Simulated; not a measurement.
**MgO (Fm-3m): Ca in place of Mg**

What happens around Ca in place of Mg in MgO (Fm-3m)? The defect sits in a supercell of 32 host atoms, whose cell is held.

All numbers below are computed with an electronic-structure code (DFT PBEsol, scalar-relativistic, plane waves, PAW).

3 further runs of the same task are left out: 3 set aside as unsound or not needed.

## Step 1: The starting structure

The cell holds 32 atoms (CaMg15O16): a = 7.299 Å, b = 7.299 Å, c = 7.299 Å, α = 109.47°, β = 109.47°, γ = 109.47°.

The coordinates of this cell stand in the input of its own run.

The host was relaxed before at PBEsol: a = 4.214 Å, b = 4.214 Å, c = 4.214 Å, α = 90.00°, β = 90.00°, γ = 90.00° (conventional cell), 9.354 Å³/atom.

Places, in fractions of the supercell: Ca in place of Mg at (0.750, 0.250, 0.000). The start keeps the symmetry of the ideal site.

## Step 2: Band edges of the host over the zone

Contents of input.yaml:

```yaml
crystal:
  lattice:
    - [0.0, 2.1070232062, 2.1070232062]
    - [2.1070232062, 0.0, 2.1070232062]
    - [2.1070232062, 2.1070232062, 0.0]
  atoms:
    - { symbol: Mg, position: [0.0, 0.0, 0.0] }
    - { symbol: O, position: [0.5, 0.5, 0.5] }
basis:
  ecutwfc: 420
  xc_grid: 2
kpoints:
  mp_grid: { grid: [10, 10, 10] }
  band_path: { path: [VBM, CBM], npoints: 2 }
hamiltonian:
  xc: pbesol
scf:
  occupations: { method: gaussian, width: 0.02 }
output:
  forces: true
  stress: true
  eigenvalues: true
```

The run is started by

```bash
$ dft run input.yaml --threads 8 --pin off --max-ram 16384MiB --backend cpu --events-out ev --progress --plain --runs-dir out
```

Output, shortened:

```text
Warning: RAYON_NUM_THREADS=8 ignored (pool sized by the plan → 8); use --threads N
[...]
Pseudopotentials: kind: paw
Pseudopotential: Mg, paw, valence charge 10, recommended cutoff 420 eV (normal), Mg.paw
Pseudopotential: O, paw, valence charge 6, recommended cutoff 420 eV (normal), O.paw
Functional definition: PBEsol
[...]
Crystal: 2 atoms, lattice volume = 18.708 Å³
Basis set: ecut = 420 eV, 339 PW (Γ), exchange–correlation on 40×40×40 points (8 copies of the dense FFT grid, shifted against one another)
Bands: 12, of which v1, the nominal top of the filled ones, is band 8 counted from 1 (7 counted from 0)
Symmetry: 48 space group operations
Space group: Fm-3m (ITA 225), of the structure as read, at distance tolerance 2.7e-5 Å
k-points: 47 of 1000
[...]
SCF iter   1: F=—  HF=-2475.880409 eV  |F-HF|=—  |Δ(HF+E_count)|=         —  Δρ=1.45e-2  dr2=3.12e-2  ethr=1.77e-3  ⟨swp⟩=5.9  Hψ=3317  notcnv=0
[...]
SCF iter   6: F=-2475.871411 eV  HF=-2475.871411 eV  |F-HF|=4.42e-10  |Δ(HF+E_count)|=   6.96e-8  Δρ=4.03e-6  dr2=1.57e-9  ethr=6.25e-10  ⟨swp⟩=5.0  Hψ=2535  notcnv=0
[...]
NSCF: frozen V_eff on 16 k-points
NSCF: frozen V_eff on 14 k-points
NSCF: frozen V_eff on 2 k-points
NSCF: frozen V_eff on 2 k-points
NSCF: frozen V_eff on 2 k-points
NSCF: frozen V_eff on 2 k-points
NSCF: frozen V_eff on 2 k-points
NSCF: frozen V_eff on 3 k-points
SCF converged after 6 iterations
Free energy (F): -2475.871411 eV
[...]
E sigma→0 (E₀):  -2475.871411 eV
Fermi energy:    10.306260 eV
[...]
--- Forces (eV/Å), atoms counted from 1 ---
  atom   1  Mg    -0.00000000     0.00000000    -0.00000000
  atom   2  O      0.00000000     0.00000000     0.00000000
[...]
--- Stress (GPa, compression-positive) ---
        0.007488      -0.000000      -0.000000
       -0.000000       0.007488       0.000000
       -0.000000      -0.000000       0.007488
  P = ⅓ Tr σ = 0.0075 GPa (0.075 kbar)
--- Band table (eV; the first three rows and the last of 47) ---
  k-point 0: bands = ["-63.8624", "-30.7771", "-30.7771", "-30.7771", "-9.1912", "7.9960", "7.9960", "7.9960", "12.6164", "23.6629", "23.6629", "23.6629"]
[...]
```

Run time: 1.2 s. Hardware: 8 threads of Arm Neoverse V1, shared host; peak memory 0.27 GiB.

Read off: volume 9.354 Å³/atom, pressure 0.01 GPa, mesh gap 4.62 eV.

The search over the zone gives a gap of 4.62 eV.

## Step 3: The perfect crystal in the supercell of 32 atoms

Contents of input.yaml:

```yaml
crystal:
  lattice:
    - [4.2140464123, 4.2140464123, 4.2140464123]
    - [-4.2140464123, -4.2140464123, 4.2140464123]
    - [4.2140464123, -4.2140464123, -4.2140464123]
  atoms:
    - { symbol: Mg, position: [0.75, 0.25, 0.0] }
    - { symbol: Mg, position: [0.0, 0.0, 0.0] }
    - { symbol: Mg, position: [0.75, 0.5, 0.75] }
    - { symbol: Mg, position: [0.0, 0.25, 0.75] }
    - { symbol: Mg, position: [0.25, 0.0, 0.75] }
    - { symbol: Mg, position: [0.25, 0.75, 0.0] }
    - { symbol: Mg, position: [0.5, 0.5, 0.0] }
    - { symbol: Mg, position: [0.75, 0.0, 0.25] }
    - { symbol: Mg, position: [0.75, 0.75, 0.5] }
    - { symbol: Mg, position: [0.0, 0.5, 0.5] }
    - { symbol: Mg, position: [0.25, 0.25, 0.5] }
    - { symbol: Mg, position: [0.5, 0.0, 0.5] }
    - { symbol: Mg, position: [0.5, 0.75, 0.75] }
    - { symbol: Mg, position: [0.0, 0.75, 0.25] }
    - { symbol: Mg, position: [0.25, 0.5, 0.25] }
    - { symbol: Mg, position: [0.5, 0.25, 0.25] }
    - { symbol: O, position: [0.5, 0.25, 0.75] }
    - { symbol: O, position: [0.75, 0.0, 0.75] }
    - { symbol: O, position: [0.5, 0.5, 0.5] }
    - { symbol: O, position: [0.75, 0.25, 0.5] }
    - { symbol: O, position: [0.0, 0.0, 0.5] }
    - { symbol: O, position: [0.0, 0.75, 0.75] }
    - { symbol: O, position: [0.25, 0.5, 0.75] }
    - { symbol: O, position: [0.5, 0.0, 0.0] }
    - { symbol: O, position: [0.5, 0.75, 0.25] }
    - { symbol: O, position: [0.75, 0.5, 0.25] }
    - { symbol: O, position: [0.0, 0.25, 0.25] }
    - { symbol: O, position: [0.25, 0.0, 0.25] }
    - { symbol: O, position: [0.25, 0.75, 0.5] }
    - { symbol: O, position: [0.75, 0.75, 0.0] }
    - { symbol: O, position: [0.0, 0.5, 0.0] }
    - { symbol: O, position: [0.25, 0.25, 0.0] }
basis:
  ecutwfc: 420
  xc_grid: 2
kpoints:
  mp_grid: { grid: [2, 2, 2], shift: [0.5, 0.5, 0.5] }
hamiltonian:
  xc: pbesol
scf:
  occupations: { method: gaussian, width: 0.02 }
output:
  forces: true
  stress: true
  eigenvalues: true
```

The run is started by

```bash
$ dft run input.yaml --threads 8 --pin off --max-ram 16384MiB --backend cpu --events-out ev --progress --plain --runs-dir out
```

Output, shortened:

```text
Warning: RAYON_NUM_THREADS=8 ignored (pool sized by the plan → 8); use --threads N
[...]
Pseudopotentials: kind: paw
Pseudopotential: Mg, paw, valence charge 10, recommended cutoff 420 eV (normal), Mg.paw
Pseudopotential: O, paw, valence charge 6, recommended cutoff 420 eV (normal), O.paw
Functional definition: PBEsol
[...]
Crystal: 32 atoms, lattice volume = 299.335 Å³
Basis set: ecut = 420 eV, 5895 PW (Γ), exchange–correlation on 100×100×100 points (8 copies of the dense FFT grid, shifted against one another)
Bands: 160, of which v1, the nominal top of the filled ones, is band 128 counted from 1 (127 counted from 0)
Symmetry: 768 space group operations
Space group: Fm-3m (ITA 225), of the structure as read, at distance tolerance 6.7e-5 Å
k-points: 2 of 8
[...]
SCF iter   1: F=—  HF=-39614.099056 eV  |F-HF|=—  |Δ(HF+E_count)|=         —  Δρ=1.46e-2  dr2=5.07e-1  ethr=1.77e-3  ⟨swp⟩=6.0  Hψ=1297  notcnv=0  defer=9
[...]
SCF iter   7: F=-39613.945512 eV  HF=-39613.945512 eV  |F-HF|=6.87e-8  |Δ(HF+E_count)|=   2.11e-7  Δρ=5.76e-6  dr2=7.00e-8  ethr=3.91e-11  ⟨swp⟩=7.0  Hψ=1275  notcnv=0
[...]
SCF converged after 7 iterations
Free energy (F): -39613.945512 eV
[...]
E sigma→0 (E₀):  -39613.945512 eV
Fermi energy:    10.798734 eV
[...]
--- Forces (eV/Å), atoms counted from 1 ---
  atom   1  Mg     0.00000000     0.00000000    -0.00000000
  atom   2  Mg     0.00000000    -0.00000000    -0.00000000
  atom   3  Mg    -0.00000000     0.00000000    -0.00000000
  atom   4  Mg    -0.00000000     0.00000000    -0.00000000
  atom   5  Mg    -0.00000000     0.00000000     0.00000000
  atom   6  Mg    -0.00000000    -0.00000000    -0.00000000
  atom   7  Mg    -0.00000000    -0.00000000    -0.00000000
  atom   8  Mg     0.00000000    -0.00000000    -0.00000000
[...]
--- Stress (GPa, compression-positive) ---
        0.012809       0.000000      -0.000000
        0.000000       0.012809       0.000000
       -0.000000      -0.000000       0.012809
  P = ⅓ Tr σ = 0.0128 GPa (0.128 kbar)
--- Band table (eV) ---
[...]
```

Run time: 1.3 s. Hardware: 8 threads of Arm Neoverse V1, shared host; peak memory 0.73 GiB.

In short: volume 9.354 Å³/atom, pressure 0.01 GPa, gap on the mesh 6.07 eV.

## Step 4: Charge 0, atoms relaxed

Edit input.yaml of step 3 so:

```diff
@@ -6,3 +6,3 @@
   atoms:
-    - { symbol: Mg, position: [0.75, 0.25, 0.0] }
+    - { symbol: Ca, position: [0.75, 0.25, 0.0] }
     - { symbol: Mg, position: [0.0, 0.0, 0.0] }
@@ -38,2 +38,10 @@
     - { symbol: O, position: [0.25, 0.25, 0.0] }
+  host:
+    lattice:
+      - [0.0, 2.1070232062, 2.1070232062]
+      - [2.1070232062, 0.0, 2.1070232062]
+      - [2.1070232062, 2.1070232062, 0.0]
+    atoms:
+      - { symbol: Mg, position: [0.0, 0.0, 0.0] }
+      - { symbol: O, position: [0.5, 0.5, 0.5] }
 basis:
@@ -49,3 +57,12 @@
   forces: true
-  stress: true
+  stress: false
   eigenvalues: true
+  charged_corrections: { defect_position: [0.75, 0.25, 0.0] }
+  write_density: true
+  write_potential: true
+  elf: true
+  volumetric_format: npy
+relax:
+  adjacent_minimum: "off"
+  f_tol: 0.03
+  max_steps: 40
```

The run is started by

```bash
$ dft run input.yaml --threads 8 --pin off --max-ram 16384MiB --backend cpu --events-out ev --progress --plain --runs-dir out
```

Output, shortened:

```text
Warning: RAYON_NUM_THREADS=8 ignored (pool sized by the plan → 8); use --threads N
[...]
Pseudopotentials: kind: paw
Pseudopotential: Ca, paw, valence charge 10, recommended cutoff 420 eV (normal), Ca.paw
Pseudopotential: Mg, paw, valence charge 10, recommended cutoff 420 eV (normal), Mg.paw
Pseudopotential: O, paw, valence charge 6, recommended cutoff 420 eV (normal), O.paw
Functional definition: PBEsol
[...]
Crystal: 32 atoms, lattice volume = 299.335 Å³
Basis set: ecut = 420 eV, 5895 PW (Γ), exchange–correlation on 100×100×100 points (8 copies of the dense FFT grid, shifted against one another)
Bands: 160, of which v1, the nominal top of the filled ones, is band 128 counted from 1 (127 counted from 0)
Symmetry: 48 space group operations
Space group: Im-3m (ITA 229), of the structure as read, at distance tolerance 6.7e-5 Å
k-points: 2 of 8
[...]
relax step   1: F+E_penalty+E_count = -39494.59062852 eV  Δ(F+E_penalty+E_count) = +0.000e0 eV  max|allowed force component| = 2.037e0 eV/Å  Δτ_max = 0.0000 Å  (6 SCF iters, dr2 threshold 2.25e-5 eV, accepted)
[...]
relax step   3: F+E_penalty+E_count = -39495.21354502 eV  Δ(F+E_penalty+E_count) = -9.707e-2 eV  max|allowed force component| = 1.971e-2 eV/Å  Δτ_max = 0.0337 Å  (5 SCF iters, dr2 threshold 2.48e-5 eV, accepted)
[...]
relax step   4: F+E_penalty+E_count = -39495.21354613 eV  Δ(F+E_penalty+E_count) = -1.108e-6 eV  max|allowed force component| = 1.964e-2 eV/Å  Δτ_max = 0.0000 Å  (4 SCF iters, accepted)
SCF converged after 4 iterations
Free energy (F): -39495.213546 eV
[...]
E sigma→0 (E₀):  -39495.213546 eV
Fermi energy:    11.188574 eV
[...]
--- Forces (eV/Å), atoms counted from 1 ---
  atom   1  Ca     0.00000000    -0.00000000    -0.00000000
  atom   2  Mg     0.01963952     0.01963952    -0.00000000
  atom   3  Mg    -0.01963952    -0.00000000     0.01963952
  atom   4  Mg    -0.00000000     0.01963952     0.01963952
```

## Step 5: More of the same log: Ca_Mg, charge +0, atoms relaxed at the host's cell

The log, continued, shortened:

```text
  atom   5  Mg    -0.01963952    -0.00000000    -0.01963952
  atom   6  Mg     0.00000000     0.00000000    -0.00000000
  atom   7  Mg    -0.01963952    -0.01963952     0.00000000
  atom   8  Mg     0.01963952     0.00000000    -0.01963952
  atom   9  Mg    -0.00000000     0.00000000     0.00000000
  atom  10  Mg     0.01963952    -0.01963952    -0.00000000
  atom  11  Mg    -0.00000000     0.00000000     0.00000000
  atom  12  Mg    -0.01963952     0.01963952    -0.00000000
[...]
--- Band table (eV) ---
[...]
--- Relaxed structure (4 steps of the walk, 4 accepted, 0 SCFs on fresh bases) ---
  F+E_penalty+E_count = -39495.21354613 eV   max|allowed force component| = 1.964e-2 eV/Å
  atoms:
    - { symbol: Ca, position: [0.75, 0.25, 0.0] }
    - { symbol: Mg, position: [0.002386805269498415, -0.0023868052694984146, 4.336808689942018e-19] }
[...]
    - { symbol: O, position: [0.48853762527657996, 0.25, 0.73853762527658] }
    - { symbol: O, position: [0.75, -0.011462374723420012, 0.73853762527658] }
    - { symbol: O, position: [0.5, 0.5, 0.5] }
    - { symbol: O, position: [0.75, 0.25, 0.5] }
    - { symbol: O, position: [0.0, 0.0, 0.5] }
    - { symbol: O, position: [2.5728292154564903e-19, 0.75, 0.75] }
    - { symbol: O, position: [0.25, 0.5, 0.75] }
    - { symbol: O, position: [0.48853762527657996, -0.011462374723420016, 0.0] }
    - { symbol: O, position: [0.5, 0.75, 0.25] }
    - { symbol: O, position: [0.75, 0.51146237472342, 0.26146237472342] }
    - { symbol: O, position: [0.01146237472342001, 0.25, 0.26146237472342] }
    - { symbol: O, position: [0.25, 5.1456584309129786e-20, 0.25] }
    - { symbol: O, position: [0.25, 0.75, 0.5] }
    - { symbol: O, position: [0.75, 0.75, 2.0582633723651924e-19] }
    - { symbol: O, position: [0.011462374723419988, 0.5114623747234199, 0.0] }
    - { symbol: O, position: [0.25, 0.25, 2.0582633723651931e-19] }
```

Run time: 6.3 s. Hardware: 8 threads of Arm Neoverse V1, shared host; peak memory 0.77 GiB.

The steps of the relaxation:

```csv
step,energy from step 1 (eV/cell),largest force component (eV/Å)
1,0.0000,2.0369
2,-0.5259,0.6298
3,-0.6229,0.0197
4,-0.6229,0.0196
```

Step 1 is the start. Step 4 solves the same geometry again.

The largest move, 0.10 Å, is shared by several atoms, O17 among them.

It ends with free energy -39495.214 eV, gap on the mesh 6.17 eV.

## Step 6: How the shell moved

| state | neighbours of the first change (round the atom where it ends) | largest move from the ideal sites (Å) | cell moment (μB) | gap on the mesh (eV) |
| --- | --- | --- | --- | --- |
| ideal sites | 6 O at 2.11 Å |  | 0.00 |  |
| charge 0 | 6 O at 2.20 Å | 0.10 | 0.00 | 6.17 |

## Step 7: Outcome

| quantity | value |
| --- | --- |
| formation energy, neutral | 0.42 eV |
| largest move, neutral | 0.10 Å |

**Reading.** With atoms taken from and given to the elements' standard states, the neutral defect costs 0.42 eV; that is one limit of the chemical potentials, and it holds no correction for gases. In the neutral cell the 6 nearest neighbours move out by 0.10 Å on average. A cell of 32 atoms is small: the defect feels its images, and no test of size was made.
